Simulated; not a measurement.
## MnBr₂ (P-3m1)

Level of theory: PBE+U, U_eff = 4.0 eV (Dudarev form) on Mn d, fully localised double counting, collinear spin, scalar-relativistic, 420 eV, PAW set soft_2, 6×6×3 mesh, Gaussian smearing of 0.05 eV; plane-wave PAW code unnamed.

```xyz
6
Lattice="3.8200 0.0000 0.0000 -3.8200 6.6164 0.0000 0.0000 0.0000 6.1900" Properties=species:S:1:pos:R:3 pbc="T T T"
Mn    0.0000    0.0000    0.0000
Br    0.0000    2.2055    1.5475
Br    1.9100    1.1027    4.6425
Mn   -1.9100    3.3082    0.0000
Br   -1.9100    5.5137    1.5475
Br    0.0000    4.4110    4.6425
```

The structure is that of a cell as deposited in COD, unrelaxed. The cell shown is twice the primitive one, so that more magnetic patterns fit.

Cell and atoms stay fixed. Atoms count from 1 in the text and from 0 in parts of the program's output.

Two runs on this cell converged from different starts. The ends of their outputs, energies left out (λ are the eigenvalues of a shell's occupation matrix):

Run A:

```
Magnetization: 2.0000 μB (30.0000 up, 28.0000 down)
Absolute magnetization: 5.3059 μB (∫|ρ↑−ρ↓|, with the PAW one-centre terms)
Per-site moments (μB) at R_I (Å): [(2.82386, 1.11137), (0.03005, 1.11137), (-0.05515, 1.11137), (-0.93353, 1.11137), (-0.05515, 1.11137), (0.03005, 1.11137)]
Fermi energy:    5.785291 eV
--- Forces (eV/Å), atoms counted from 1 ---
  atom   1  Mn     0.00000000     0.00000000     0.00000000
  atom   2  Br     0.00000000     0.49193382    -0.64495666
  atom   3  Br     0.00000000    -0.15658274     0.23070559
  atom   4  Mn     0.00000000     0.00000000     0.00000000
  atom   5  Br     0.00000000     0.15658274    -0.23070559
  atom   6  Br     0.00000000    -0.49193382     0.64495666
--- Stress (GPa, compression-positive) ---
       -1.321314       0.000000       0.000000
        0.000000       1.467981       2.139783
        0.000000       2.139655      -0.492940
  P = ⅓ Tr σ = -0.1154 GPa (-1.154 kbar)
--- Löwdin populations: 6 sites ---
  site symbol       q [e]    m [muB]
     0     Mn     13.9589     3.0026
     1     Br      7.3885     0.0461
     2     Br      7.4349    -0.0787
     3     Mn     14.0826    -0.9504
     4     Br      7.4349    -0.0787
     5     Br      7.3885     0.0461
--- Occupation matrices: 2 shells (run DFT+U table (all-electron-ortho-atomic); ε = 1.67e-2) ---
  Mn0 d_3D up     Tr n = 4.1649  λ = 0.174 0.997 0.997 0.998 0.998
  Mn0 d_3D dn     Tr n = 1.1968  λ = 0.019 0.021 0.062 0.102 0.993
  Mn3 d_3D up     Tr n = 2.2679  λ = 0.021 0.115 0.144 0.993 0.995
  Mn3 d_3D dn     Tr n = 3.2204  λ = 0.028 0.205 0.995 0.996 0.997
```

Run B:

```
Magnetization: 0.0000 μB (29.0000 up, 29.0000 down)
Absolute magnetization: 9.7780 μB (∫|ρ↑−ρ↓|, with the PAW one-centre terms)
Per-site moments (μB) at R_I (Å): [(4.54539, 1.11137), (-0.01739, 1.11137), (0.01739, 1.11137), (-4.54539, 1.11137), (0.01739, 1.11137), (-0.01739, 1.11137)]
Fermi energy:    6.412370 eV
--- Forces (eV/Å), atoms counted from 1 ---
  atom   1  Mn     0.00000000     0.00000000     0.00000000
  atom   2  Br    -0.00000012     0.01102880    -0.00081975
  atom   3  Br    -0.00000019    -0.01102669     0.00082015
  atom   4  Mn     0.00000000     0.00000000     0.00000000
  atom   5  Br     0.00000019     0.01102669    -0.00082015
  atom   6  Br     0.00000012    -0.01102880     0.00081975
--- Stress (GPa, compression-positive) ---
        3.079213       0.000001      -0.000001
        0.000001       3.037982       0.069377
       -0.000001       0.069377       2.410069
  P = ⅓ Tr σ = 2.8424 GPa (28.424 kbar)
--- Löwdin populations: 6 sites ---
  site symbol       q [e]    m [muB]
     0     Mn     13.8588     4.7636
     1     Br      7.4866    -0.0308
     2     Br      7.4866     0.0308
     3     Mn     13.8588    -4.7636
     4     Br      7.4866     0.0308
     5     Br      7.4866    -0.0308
--- Occupation matrices: 2 shells (run DFT+U table (all-electron-ortho-atomic); ε = 4.78e-4) ---
  Mn0 d_3D up     Tr n = 4.9903  λ = 0.997 0.997 0.999 0.999 0.999
  Mn0 d_3D dn     Tr n = 0.2609  λ = 0.020 0.020 0.020 0.099 0.101
  Mn3 d_3D up     Tr n = 0.2609  λ = 0.020 0.020 0.020 0.099 0.101
  Mn3 d_3D dn     Tr n = 4.9903  λ = 0.997 0.997 0.999 0.999 0.999
```

Which run lies higher in energy, by how much, and why?

Run A, by 791.6 meV/atom. Run A has a gap of 1.60 eV and a whole-number cell moment of 2 μB, as a collinear insulator must have; run B has 5 d electrons in filled orbitals, 5 of them unpaired, the high-spin filling, a gap of 3.62 eV. Run A kept 4 symmetry operations, run B 2. On Mn4, N↑ − N↓ is 0.95 in size in run A against 4.73 in run B: with fewer parallel spins, run A lacks part of the exchange energy behind Hund's first rule. With J = 0 the Hubbard energy is (U/2) Σ λ(1 − λ), a penalty on fractional natural occupations. The sums Σ λ(1 − λ) over the cell's shells are 0.50 for run B and 0.81 for run A, which at U/2 = 2.00 eV give 1.00 and 1.62 eV per cell. Of the difference of 4.75 eV per cell, the Hubbard term gives 0.62 eV and all other terms 4.13 eV, so the Hubbard term itself makes little of it, though U shapes both states. The other terms are taken on each state's own density, so they aren't the result of a run without U.

Every start opposed the Mn moments, so their parallel order wasn't tried.

In the lower state the fixed cell carries a pressure of 2.8 GPa (the cell is smaller than this level of theory would relax to); relaxing would change energies and could change the order of close states.

Run A started from: random orbitals: single harmonics, lower spin (4+1, 3+2 electrons), moments Mn1 3.00; Mn4 -1.00 μB, occupations held for 12 iterations. Run B started from: random orbitals: random mixtures, one electron fewer, moments Mn1 4.00; Mn4 -4.00 μB, occupations held for 12 iterations. At this level the cell was started in 7 ways. Run B holds the lowest state found for this cell, which doesn't make it the ground state. U wasn't fitted or computed for this material, so the results show what this U gives and needn't match the real solid. Gaps are Kohn–Sham gaps over the k-mesh alone and may be smaller between its points.

Run times: 11 timed runs behind this (inputs of 6 atoms) took 15 s to 3.1 min of wall time each (median 25 s), on 4 threads of Arm Neoverse V1. Launch command: `dft run input.yaml --threads 4 --pin off --max-ram 6144MiB --backend cpu --events-out ev --progress --plain --runs-dir out`. The hosts were shared, and the program was a development build.
